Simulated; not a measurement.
# V3As: generalised stacking fault

Level of theory: DFT PBE, scalar-relativistic, plane waves, PAW. The runs took a 420 eV cutoff, a Γ-centred 8×8×4 mesh and Gaussian smearing (0.15 eV). No spin polarisation. Energies are free energies at this smearing, counted from the undisturbed cell; pressure is positive in compression.

Zero of the scan (relaxed at this level; it needn't be the usual structure):

```
CELL_PARAMETERS angstrom
0.00000 -4.72995 0.00000
0.00000 0.00000 -4.72995
9.45989 0.00000 0.00000
ATOMIC_POSITIONS crystal
V 0.75000 0.00000 0.18750
V 0.75000 0.00000 0.68750
V 0.25000 0.00000 0.18750
V 0.25000 0.00000 0.68750
V 0.00000 0.50000 0.06250
V 0.00000 0.50000 0.56250
V 0.00000 0.50000 0.31250
V 0.00000 0.50000 0.81250
V 0.50000 0.75000 0.93750
V 0.50000 0.75000 0.43750
V 0.50000 0.25000 0.93750
V 0.50000 0.25000 0.43750
As 0.50000 0.50000 0.18750
As 0.50000 0.50000 0.68750
As 0.00000 0.00000 0.43750
As 0.00000 0.00000 0.93750
```

The cut lies on the cell's a–b face, a (1 0 0) plane (indices in the standard cell, whose axes needn't be the Cartesian ones shown) of area 22.37 Å², between layers 1.18 Å apart. Vector c is tilted by f times 1·a + 0·b (length 4.730 Å) with the atoms' Cartesian places fixed: one unrelaxed fault a cell. The cell is metallic on the mesh throughout.

```tsv
f	γ (mJ/m²)	shear traction, the slope of γ along the slip (GPa)
0.0000	0	0.0
0.1000	?	?
0.2000	1912	33.2
0.4000	4442	13.6
```

By symmetry 0.6000 repeats 0.4000, 0.8000 repeats 0.2000 in energy; the slope of the energy along the path changes sign there.

Question: Give the withheld values.

Answer: γ (mJ/m²) at f = 0.1000: 546; shear traction, the slope of γ along the slip (GPa) at f = 0.1000: 22.5.

Cost: 4 runs of about 17 core-minutes in all, on Arm Neoverse V1 (shared hosts).